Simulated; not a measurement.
BaTiO3 (Barioperovskite):

```
Ba Ti O
1.0
     3.98550    0.00000    0.00000
     0.00000    2.83690    2.84515
     0.00000   -2.83690    2.84515
Ba Ti O
1 1 3
Cartesian
  0.0000 0.0000 0.0000
  1.9928 0.0000 2.9157
  1.9928 1.3804 4.2594
  1.9928 -1.3804 4.2594
  0.0000 0.0000 2.7735
```

Base run:

| Item | Value |
| --- | --- |
| Program | unnamed code |
| Functional | LDA |
| Potentials or basis | all-electron LAPW, scalar-relativistic |
| Cutoff | 386 eV (chosen from the basis error) |
| Basis error allowed | 0.002 eV/atom |
| k mesh | 7 × 7 × 7 |
| Occupations | fermi-dirac, width 0.05 eV |
| Spin | no spin polarisation |

Its results: band gap on the k mesh 1.90 eV, indirect (least direct gap 1.99 eV); pressure -8.6 GPa; largest force 0.319 eV/Å.

The run is repeated on the same cell with these changes: functional from LDA to r2SCAN. What comes out?

Band gap on the k mesh 2.33 eV, indirect (least direct gap 2.44 eV); pressure -0.9 GPa; largest force 0.315 eV/Å.

r2SCAN gives the wider gap, since meta-GGAs in the generalised Kohn-Sham scheme recover part of the derivative discontinuity.

Caveats: spin-orbit coupling is left out, which moves the levels of the heavy elements.

A k mesh can miss the band edges.

Wall times with 5 atoms in the input: r2SCAN band structure, 40 s; LDA band structure, 41 s. They ran on 4 threads of Intel Xeon Platinum 8375C (Ice Lake). The times give a sense of scale, and aren't a controlled comparison. The hosts were shared, and the program was a development build.
